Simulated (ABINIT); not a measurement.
The system is LaBi.

```
Bi La
1.0
     0.00000    3.28250    3.28250
     3.28250    0.00000    3.28250
     3.28250    3.28250    0.00000
Bi La
1 1
Cartesian
  3.2825 3.2825 3.2825
  0.0000 0.0000 0.0000
```

Base run:

| Property | Result |
| --- | --- |
| Program | ABINIT 10.8.3 (patched build) |
| Functional | SOGGA |
| Potentials or basis | JTH PAW PBE v2.0 |
| Cutoff | 680 eV |
| k mesh | 7 × 7 × 7 |
| Occupations | fermi-dirac, width 0.05 eV |
| Spin | no spin polarisation |

Its results: band gap on the k mesh none (metal or under the smearing width); pressure -1.0 GPa.

Task: The run is repeated on the same cell with these changes: functional from SOGGA to PBE. What comes out?

Result: Band gap on the k mesh none (metal or under the smearing width); pressure 2.1 GPa.

PBE binds less tightly than SOGGA, so the same cell stands under more pressure.

Caveats: spin-orbit coupling is left out, which moves the levels of the heavy elements; the PAW data sets were made with another functional, which shifts forces and pressure a little (some runs).

Wall-clock times with 2 atoms in the input: PBE band structure, 4.9 min; SOGGA band structure, 7.3 min. They ran on one thread of Arm Neoverse V1. Launch command: `abinit run.abi > log 2>&1`. Each time covers all that its run computed. The hosts were shared with other jobs.
